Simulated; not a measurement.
# TiPd3 (Pm-3m): notebook

Aim: see how the results for TiPd3 move with the level of theory and the settings. Levels: PBEsol, LDA. Tasks: phonons, elastic constants, single point, equation of state.

Program: an electronic-structure code. These are calculated values, not measurements. Logs are shortened: lines on timing, memory, paths and dates and some standing lists are left out, and cuts for length are marked.

### 1 Starting point

It takes space group Pm-3m (No. 221, cubic). The conventional cell has a = 3.820 Å, b = 3.820 Å, c = 3.820 Å, α = 90.00°, β = 90.00°, γ = 90.00°. Pd (site symmetry 4/mmm) has 8 Pd at 2.70 Å and 4 Ti at 2.70 Å as nearest neighbours. Ti (site symmetry m-3m) has 12 Pd at 2.70 Å as nearest neighbours.

### 2 Phonons, PBEsol

Input file input.yaml:

```yaml
crystal:
  lattice:
    - [3.82, 0.0, 0.0]
    - [0.0, 3.82, 0.0]
    - [0.0, 0.0, 3.82]
  atoms:
    - { symbol: Pd, position: [0.5, 0.5, 0.0] }
    - { symbol: Pd, position: [0.5, 0.0, 0.5] }
    - { symbol: Pd, position: [0.0, 0.5, 0.5] }
    - { symbol: Ti, position: [0.0, 0.0, 0.0] }
hamiltonian:
  xc: pbesol
  pseudopotentials: { kind: paw }
kpoints:
  mp_grid: { grid: [6, 6, 6] }
scf:
  occupations: { method: fermi_dirac, width: 0.05 }
phonons:
  method: dfpt
```

Potentials or basis: built-in PAW.

Launch:

```sh
$ dft run input.yaml --threads 2 --pin off --max-ram 5632MiB --backend cpu --events-out ev --progress --plain --runs-dir out
```

The log of the run:

```text
Warning: RAYON_NUM_THREADS=2 ignored (pool sized by the plan → 2); use --threads N
zone centre: on kpoints.mp_grid the ground state, and the responses unless they are solved on pairs of k-points, stand on 64 of the mesh's 216 k-points, reduced under 8 symmetry operations, with k and −k counted as one. Each operation leaves every solved displacement unchanged or reverses it
Engine: dft, x86_64-unknown-linux-gnu
Pseudopotentials: kind: paw
Pseudopotential: Pd, paw, valence charge 18, recommended cutoff 420 eV (normal), Pd.paw
Pseudopotential: Ti, paw, valence charge 12, recommended cutoff 420 eV (normal), Ti.paw
Functional definition: PBEsol
  exchange = pbesol_x
  correlation = pbesol_c
Crystal: 4 atoms, lattice volume = 55.743 Å³
Basis set: ecut = 420 eV, 1045 PW (Γ), exchange–correlation on 54×54×54 points (8 copies of the dense FFT grid, shifted against one another)
Bands: 40, of which v1, the nominal top of the filled ones, is band 33 counted from 1 (32 counted from 0)
Symmetry: 48 space group operations
k-points: 64 of 216 (irreducible under 8 space group operations)
Non-local potential: Pd, projectors of the file, l = 0: 2, l = 1: 2, l = 2: 2, l = 3: 1
Non-local potential: Ti, projectors of the file, l = 0: 3, l = 1: 2, l = 2: 3, l = 3: 1
PAW form: soft (Blöchl's): semilocal exchange-correlation on the pseudo side does not see the compensation charge
PAW frozen core: Pd, regenerated for the run's functional, and the local potential with it (the file was generated under x = pbe(κ = 0.804, μ = 0.2195149727645171), c = pbe(β = 0.06672455060314922))
PAW frozen core: Ti, regenerated for the run's functional, and the local potential with it (the file was generated under x = pbe(κ = 0.804, μ = 0.2195149727645171), c = pbe(β = 0.06672455060314922))
PAW one-centre angular grid: Pd, 590 points (default); XC on 64 Gauss nodes
PAW one-centre angular grid: Ti, 590 points (default); XC on 64 Gauss nodes
Initial density: superposition of atomic densities (neutral atoms: chi_scale 0, normalization atom), corrected by the library's trained network
Initial wavefunctions: pseudopotential atomic-orbital guess
Functional: x = pbesol(κ = 0.804, μ = 0.12345679012345678), c = pbesol(β = 0.046)
SCF iter   1: F=—  HF=-23196.533608 eV  |F-HF|=—  |Δ(HF+E_count)|=         —  Δρ=1.21e-2  dr2=6.96e-2  ethr=1.77e-3  ⟨swp⟩=5.8  Hψ=9314  notcnv=0
preconditioner: auto → Resta (q_TF=auto, 2.806 Å⁻¹)  ε∞=26.0  [insulator: Δε(μ)=0.204 eV  Ē_g=5.798 eV  σ=0.050 eV  W_gap=0.76  n_scr=18 (ndim 8)  ℏωp=29.0 eV  f_vac=0.000  D(μ)=0.72/eV (n_scr^D=0)  ε∞_Penn≈26.0]
SCF iter   2: F=—  HF=-23196.517381 eV  |F-HF|=—  |Δ(HF+E_count)|=   1.62e-2  Δρ=4.60e-3  dr2=8.80e-3  ethr=1.05e-4  ⟨swp⟩=2.6  Hψ=4464  notcnv=0
SCF iter   3: F=—  HF=-23196.514928 eV  |F-HF|=—  |Δ(HF+E_count)|=   2.45e-3  Δρ=1.07e-3  dr2=3.22e-4  ethr=1.33e-5  ⟨swp⟩=2.0  Hψ=3954  notcnv=0  defer=2
SCF iter   4: F=—  HF=-23196.514875 eV  |F-HF|=—  |Δ(HF+E_count)|=   5.30e-5  Δρ=1.46e-4  dr2=6.29e-6  ethr=4.88e-7  ⟨swp⟩=2.8  Hψ=4326  notcnv=0  defer=2
SCF iter   5: F=—  HF=-23196.514868 eV  |F-HF|=—  |Δ(HF+E_count)|=   7.63e-6  Δρ=3.26e-5  dr2=8.14e-7  ethr=9.53e-9  ⟨swp⟩=1.3  Hψ=2803  notcnv=0  defer=2
SCF iter   6: F=—  HF=-23196.514871 eV  |F-HF|=—  |Δ(HF+E_count)|=   3.90e-6  Δρ=5.98e-6  dr2=1.80e-8  ethr=1.23e-9  ⟨swp⟩=1.0  Hψ=2558  notcnv=0  defer=2
SCF iter   7: F=—  HF=-23196.514871 eV  |F-HF|=—  |Δ(HF+E_count)|=   3.13e-9  Δρ=1.36e-6  dr2=1.24e-9  ethr=2.73e-11  ⟨swp⟩=2.2  Hψ=3688  notcnv=0  defer=2
SCF iter   8: F=—  HF=-23196.514871 eV  |F-HF|=—  |Δ(HF+E_count)|=  2.04e-10  Δρ=1.98e-7  dr2=2.88e-11  ethr=1.88e-12  ⟨swp⟩=2.0  Hψ=3533  notcnv=0  defer=2
SCF iter   9: F=-23196.514871 eV  HF=-23196.514871 eV  |F-HF|=3.64e-12  |Δ(HF+E_count)|=  1.46e-11  Δρ=3.39e-8  dr2=9.77e-13  ethr=1.00e-12  ⟨swp⟩=5.0  Hψ=10266  notcnv=0
SCF 1 converged in 9 iterations: F = -23196.514871 eV  dr2 = 9.77e-13
DFPT response loops at Γ: preconditioner auto → Kerker (q_TF=auto, 2.806 Å⁻¹) (partly filled bands, converged f_vac=0.000); β = 1.00, the filter's whole step (`scf.mixing.beta` (0.50) is not read by the response loops under this deck's `scf.mixing.preconditioner`; to damp them name `kerker` or `kerker_dos`, under which they read `scf.mixing.beta`, and type it under 1.00, their step now; both keys bind the ground state too); Broyden in place of MSR1
SCF converged after 9 iterations
Free energy (F): -23196.514871 eV
Harris-Foulkes:  -23196.514871 eV  (|F-HF|=3.64e-12)
Internal energy: -23196.505651 eV  (E = F + TS)
E sigma→0 (E₀):  -23196.510261 eV
Entropy (-TS):   -0.009220 eV (-2.305 meV/atom)
Fermi energy:    21.114606 eV
--- Per-component energies (eV) ---
  E_band       = -485.968330
  E_kinetic    = 1819.739574
  E_local      = -5898.594590  (includes V_loc(G=0)·N_el)
  E_nonlocal   = 661.407320
  E_hartree    = 2425.286371
  E_xc         = -605.186912
  E_vxc        = -762.266008  (∫ρ·V_xc dr)
  E_paw        = -12074.964620  (= ΣΔE_a)
  E_vpaw       = -1156.828203  (= ΣTr[D̂ρ^β])
  E_aug_tail   = 0.000865  (compensation charges beyond the density's cutoff)
  E_ewald      = -9525.240617
  E_core_change = 1.046957  (= ΣΔE_core)
  E_smearing   = -0.009220  (= −TS)
  E_closure    = 0.000000  (closes the sum)
  Σ components = -23196.514871   (vs F -23196.514871, Δ=0.00e0)
--- Band table (eV; the first three rows and the last of 64) ---
  k-point 0: bands = ["-64.1059", "-64.0348", "-64.0348", "-36.7381", "-29.9926", "-29.9926", "-29.9926", "-29.8347", "-29.8347", "-29.8347", "-29.6080", "-29.6080", "-29.6080", "-13.0714", "-13.0714", "-13.0714", "12.7267", "14.3865", "14.6330", "14.6330", "14.9183", "14.9183", "14.9183", "17.5591", "17.5591", "17.5591", "19.2049", "19.2049", "19.9998", "20.5203", "20.5203", "20.5203", "22.3573", "22.3573", "23.0434", "23.0434", "23.0434", "23.5723", "23.5723", "23.5723"]
  k-point 1: bands = ["-64.1016", "-64.0390", "-64.0348", "-36.7386", "-29.9801", "-29.9801", "-29.9728", "-29.8386", "-29.8386", "-29.8358", "-29.6289", "-29.6167", "-29.6167", "-13.0803", "-13.0730", "-13.0730", "13.0805", "14.5944", "14.7864", "14.8923", "15.0462", "15.1250", "15.1250", "17.3737", "17.6584", "17.6584", "18.9679", "19.2403", "19.7379", "19.7379", "19.7628", "20.5209", "21.7146", "22.1593", "22.1593", "22.1919", "22.7169", "23.0272", "25.1559", "25.1559"]
  k-point 2: bands = ["-64.0908", "-64.0498", "-64.0348", "-36.7394", "-29.9497", "-29.9497", "-29.9234", "-29.8509", "-29.8509", "-29.8380", "-29.6804", "-29.6351", "-29.6351", "-13.0980", "-13.0761", "-13.0761", "14.0197", "15.0859", "15.1314", "15.3848", "15.5497", "15.7229", "15.7229", "16.9217", "17.7202", "17.7202", "18.4033", "18.5497", "18.5497", "19.0334", "19.4005", "19.6954", "20.5222", "21.3556", "21.3556", "21.8743", "22.0271", "22.9978", "27.3567", "27.3567"]
  k-point 63: bands = ["-64.0582", "-64.0582", "-64.0582", "-36.7354", "-30.0145", "-30.0145", "-30.0145", "-30.0049", "-29.7172", "-29.7172", "-29.7172", "-29.5689", "-29.5689", "-13.0863", "-13.0863", "-13.0863", "14.5920", "14.7618", "14.7618", "14.7618", "16.8817", "16.8817", "16.8817", "17.6389", "17.6389", "17.6389", "17.9998", "17.9998", "20.1132", "20.1132", "20.1132", "21.0593", "21.0593", "21.0593", "21.0687", "22.1583", "22.1583", "22.1583", "22.5864", "22.5864"]
--- Phonons (Γ-DFPT): 3 representative perturbations + reference, on 64 of 216 k-points (Σ response iterations 11) ---
  k mesh reduced under 8 symmetry operations, with k and −k counted as one. Each operation leaves every solved displacement unchanged or reverses it
  ASR residual: 3.809e-4 → 0.000e0 eV/Å²; symmetrization residual: 2.298e-5 eV/Å²
  ASR residual per site (eV/Å²): 1.34e-4 1.34e-4 1.34e-4 3.81e-4
  Γ frequencies (cm⁻¹): 0.00 0.00 0.00 156.16 156.16 156.16 170.32 170.32 170.32 240.44 240.44 240.44
  non-analytic LO–TO correction: not included (Born effective charges unavailable; polar crystals: no LO–TO splitting at Γ)
```

It took 25 s on 2 threads of AMD EPYC 7R13 (Zen 3), shared host; peak memory 0.76 GiB.

Results:

```
Free energy                   : -23196.5149 eV
Band gap on the k mesh        : none (metal or under the smearing width)
Highest phonon frequency at Γ : 240 cm⁻¹
```

Phonon frequencies in cm⁻¹ (negative: imaginary):
```tsv
q point	frequencies
(0.000, 0.000, 0.000)	0 0 0 156 156 156 170 170 170 240 240 240
```

Caveat: the PAW data sets come from PBE, with cores solved anew for the run's functional, which leaves a small shift of forces and pressure.

### 3 Elastic constants, PBEsol

input.yaml: that of step 2 with these lines changed.

```diff
@@ -17,3 +17,7 @@
   occupations: { method: fermi_dirac, width: 0.05 }
-phonons:
-  method: dfpt
+output:
+  forces: true
+  stress: true
+elastic:
+  mode: clamped_ion
+  stencil: two_point
```

Potentials or basis: built-in PAW.

Launch:

```sh
$ dft run input.yaml --threads 2 --pin off --max-ram 5632MiB --backend cpu --events-out ev --progress --plain --runs-dir out
```

Run time: 10 s. Hardware: 2 threads of AMD EPYC 7R13 (Zen 3), shared host; peak memory 0.47 GiB.

The run converged. Its results:

| Item | Value |
| --- | --- |
| Free energy | -23196.5149 eV |
| Pressure | 8.4 GPa |
| Band gap on the k mesh | none (metal or under the smearing width) |
| Clamped-ion elastic constants C11, C12, C44 | 359, 193, 143 GPa |
| Voigt bulk modulus | 249 GPa |

Levels at points of the mesh, in eV from the Fermi level:
| k point | band 31 | band 32 | band 33 | band 34 | band 35 | band 36 |
| --- | --- | --- | --- | --- | --- | --- |
| (0.00, 0.00, 0.00) | -0.59 | -0.59 | 1.24 | 1.24 | 1.93 | 1.93 |
| (0.00, 0.00, -0.50) | -2.55 | -1.68 | -0.59 | -0.14 | -0.14 | 0.61 |
| (0.00, -0.50, -0.50) | -2.51 | -2.35 | -2.30 | 0.24 | 0.24 | 0.51 |
| (-0.50, -0.50, -0.50) | -1.00 | -0.06 | -0.06 | -0.06 | -0.05 | 1.04 |

Elastic tensor in Voigt notation (GPa, ions clamped, in the Cartesian axes of the cell as first typed):
```
359 193 193   0   0   0
193 359 193   0   0   0
193 193 359   0   0   0
  0   0   0 143   0   0
  0   0   0   0 143   0
  0   0   0   0   0 143
```

Caveat: the cell is more than 3 GPa from zero pressure, which shifts response properties; elastic constants of metals need much finer meshes, so these are rough; the PAW data sets come from PBE, with cores solved anew for the run's functional, which leaves a small shift of forces and pressure.

### 4 Single point, LDA, 13.10 Å³/atom (volume scaled by 0.94)

Input file input.yaml:

```yaml
crystal:
  lattice:
    - [3.7420189353, 0.0, 0.0]
    - [0.0, 3.7420189353, 0.0]
    - [0.0, 0.0, 3.7420189353]
  atoms:
    - { symbol: Pd, position: [0.5, 0.5, 0.0] }
    - { symbol: Pd, position: [0.5, 0.0, 0.5] }
    - { symbol: Pd, position: [0.0, 0.5, 0.5] }
    - { symbol: Ti, position: [0.0, 0.0, 0.0] }
hamiltonian:
  xc: lda
  pseudopotentials: { kind: paw }
kpoints:
  mp_grid: { grid: [7, 7, 7] }
scf:
  occupations: { method: fermi_dirac, width: 0.05 }
output:
  forces: true
  stress: true
  eigenvalues: true
  write_density: true
  write_potential: true
  elf: true
  volumetric_format: npy
```

Launch:

```sh
$ dft run input.yaml --threads 2 --pin off --max-ram 5632MiB --backend cpu --events-out ev --progress --plain --runs-dir out
```

Wall time 1.8 s (2 threads of AMD EPYC 7R13 (Zen 3), shared host); peak memory 0.39 GiB.

Results (log left out):

```yaml
Free_energy: -22986.6469 eV
Pressure: 19.5 GPa
Band_gap_on_the_k_mesh: none (metal or under the smearing width)
```

Caveat: the PAW data sets come from PBE, with cores solved anew for the run's functional, which leaves a small shift of forces and pressure.

### 5 Single point, LDA, 13.38 Å³/atom (volume scaled by 0.96)

input.yaml: that of step 4 with these lines changed.

```diff
@@ -2,5 +2,5 @@
   lattice:
-    - [3.7420189353, 0.0, 0.0]
-    - [0.0, 3.7420189353, 0.0]
-    - [0.0, 0.0, 3.7420189353]
+    - [3.7683720496, 0.0, 0.0]
+    - [0.0, 3.7683720496, 0.0]
+    - [0.0, 0.0, 3.7683720496]
   atoms:
@@ -21,5 +21 @@
   eigenvalues: true
-  write_density: true
-  write_potential: true
-  elf: true
-  volumetric_format: npy
```

Launch:

```sh
$ dft run input.yaml --threads 2 --pin off --max-ram 5632MiB --backend cpu --events-out ev --progress --plain --runs-dir out
```

Wall time 1.2 s (2 threads of AMD EPYC 7R13 (Zen 3), shared host); peak memory 0.38 GiB.

The run converged. Its results:

```yaml
Free_energy: -22986.7599 eV
Pressure: 13.1 GPa
Band_gap_on_the_k_mesh: none (metal or under the smearing width)
```

Caveat: the PAW data sets come from PBE, with cores solved anew for the run's functional, which leaves a small shift of forces and pressure.

### 6 Single point, LDA, 13.66 Å³/atom (volume scaled by 0.98)

input.yaml: that of step 5 with these lines changed.

```diff
@@ -2,5 +2,5 @@
   lattice:
-    - [3.7683720496, 0.0, 0.0]
-    - [0.0, 3.7683720496, 0.0]
-    - [0.0, 0.0, 3.7683720496]
+    - [3.7943616436, 0.0, 0.0]
+    - [0.0, 3.7943616436, 0.0]
+    - [0.0, 0.0, 3.7943616436]
   atoms:
```

Potentials or basis: built-in PAW.

Launch:

```sh
$ dft run input.yaml --threads 2 --pin off --max-ram 5632MiB --backend cpu --events-out ev --progress --plain --runs-dir out
```

Wall time 1 s (2 threads of AMD EPYC 7R13 (Zen 3), shared host); peak memory 0.38 GiB.

The run converged. Its results:

| Quantity | Value |
| --- | --- |
| Free energy | -22986.8307 eV |
| Pressure | 7.4 GPa |
| Band gap on the k mesh | none (metal or under the smearing width) |

Caveat: the PAW data sets come from PBE, with cores solved anew for the run's functional, which leaves a small shift of forces and pressure.

### 7 Single point, LDA, 13.94 Å³/atom

input.yaml: that of step 6 with these lines changed.

```diff
@@ -2,5 +2,5 @@
   lattice:
-    - [3.7943616436, 0.0, 0.0]
-    - [0.0, 3.7943616436, 0.0]
-    - [0.0, 0.0, 3.7943616436]
+    - [3.82, 0.0, 0.0]
+    - [0.0, 3.82, 0.0]
+    - [0.0, 0.0, 3.82]
   atoms:
```

Launch:

```sh
$ dft run input.yaml --threads 2 --pin off --max-ram 5632MiB --backend cpu --events-out ev --progress --plain --runs-dir out
```

Run time: 1.1 s. Hardware: 2 threads of AMD EPYC 7R13 (Zen 3), shared host; peak memory 0.38 GiB.

It converged, with:

- Free energy: -22986.8642 eV
- Pressure: 2.3 GPa
- Band gap on the k mesh: none (metal or under the smearing width)

Caveat: the PAW data sets come from PBE, with cores solved anew for the run's functional, which leaves a small shift of forces and pressure.

### 8 Single point, LDA, 14.21 Å³/atom (volume scaled by 1.02)

input.yaml: that of step 7 with these lines changed.

```diff
@@ -2,5 +2,5 @@
   lattice:
-    - [3.82, 0.0, 0.0]
-    - [0.0, 3.82, 0.0]
-    - [0.0, 0.0, 3.82]
+    - [3.8452987505, 0.0, 0.0]
+    - [0.0, 3.8452987505, 0.0]
+    - [0.0, 0.0, 3.8452987505]
   atoms:
```

Launch:

```sh
$ dft run input.yaml --threads 2 --pin off --max-ram 5632MiB --backend cpu --events-out ev --progress --plain --runs-dir out
```

It took 1.2 s on 2 threads of AMD EPYC 7R13 (Zen 3), shared host; peak memory 0.39 GiB.

Results (log left out):

| Quantity | Value |
| --- | --- |
| Free energy | -22986.8645 eV |
| Pressure | -2.2 GPa |
| Band gap on the k mesh | none (metal or under the smearing width) |

Caveat: the PAW data sets come from PBE, with cores solved anew for the run's functional, which leaves a small shift of forces and pressure.

### 9 Single point, LDA, 14.49 Å³/atom (volume scaled by 1.04)

input.yaml: that of step 8 with these lines changed.

```diff
@@ -2,5 +2,5 @@
   lattice:
-    - [3.8452987505, 0.0, 0.0]
-    - [0.0, 3.8452987505, 0.0]
-    - [0.0, 0.0, 3.8452987505]
+    - [3.8702689226, 0.0, 0.0]
+    - [0.0, 3.8702689226, 0.0]
+    - [0.0, 0.0, 3.8702689226]
   atoms:
```

Potentials or basis: built-in PAW.

Launch:

```sh
$ dft run input.yaml --threads 2 --pin off --max-ram 5632MiB --backend cpu --events-out ev --progress --plain --runs-dir out
```

It took 1.1 s on 2 threads of AMD EPYC 7R13 (Zen 3), shared host; peak memory 0.39 GiB.

It converged, with:

```yaml
Free_energy: -22986.8353 eV
Pressure: -6.2 GPa
Band_gap_on_the_k_mesh: none (metal or under the smearing width)
```

Caveat: the PAW data sets come from PBE, with cores solved anew for the run's functional, which leaves a small shift of forces and pressure.

### 10 Single point, LDA, 14.77 Å³/atom (volume scaled by 1.06)

input.yaml: that of step 9 with these lines changed.

```diff
@@ -2,5 +2,5 @@
   lattice:
-    - [3.8702689226, 0.0, 0.0]
-    - [0.0, 3.8702689226, 0.0]
-    - [0.0, 0.0, 3.8702689226]
+    - [3.8949209817, 0.0, 0.0]
+    - [0.0, 3.8949209817, 0.0]
+    - [0.0, 0.0, 3.8949209817]
   atoms:
@@ -21 +21,5 @@
   eigenvalues: true
+  write_density: true
+  write_potential: true
+  elf: true
+  volumetric_format: npy
```

Launch:

```sh
$ dft run input.yaml --threads 2 --pin off --max-ram 5632MiB --backend cpu --events-out ev --progress --plain --runs-dir out
```

Run time: 1.8 s. Hardware: 2 threads of AMD EPYC 7R13 (Zen 3), shared host; peak memory 0.4 GiB.

The run converged. Its results:

| Item | Value |
| --- | --- |
| Free energy | -22986.7799 eV |
| Pressure | -9.7 GPa |
| Band gap on the k mesh | none (metal or under the smearing width) |

Caveat: the PAW data sets come from PBE, with cores solved anew for the run's functional, which leaves a small shift of forces and pressure.

### 11 Equation of state, LDA

This step only gathers the single runs of the series.

Results:

* Equilibrium volume: 14.08 Å³/atom
* Bulk modulus: 227 GPa
* Pressure derivative of the bulk modulus: 5.0

Energy against volume, from the lowest point:
```csv
volume (Å³/atom),energy (meV/atom)
13.100,54.40
13.378,26.17
13.657,8.45
13.936,0.07
14.214,0.00
14.493,7.31
14.772,21.16
```

### 12 Overview

| task | level | k mesh | atoms under strain | gap on the mesh (eV) |
| --- | --- | --- | --- | --- |
| phonons | PBEsol | 6 × 6 × 6 | - | none |
| elastic constants | PBEsol | 6 × 6 × 6 | clamped | none |
| equation of state | LDA | 7 × 7 × 7 | - | - |

Alike in all rows: potentials or basis built-in PAW; no spin polarisation; cell as given; cutoff (eV) 420; smearing fermi-dirac 0.05 eV.

Caveats: the PAW data sets come from PBE, with cores solved anew for the run's functional, which leaves a small shift of forces and pressure (some runs); the cell is more than 3 GPa from zero pressure, which shifts response properties (some runs); elastic constants of metals need much finer meshes, so these are rough (some runs).

Total energies depend on the potentials used, so only differences within one code and one set of settings carry meaning.
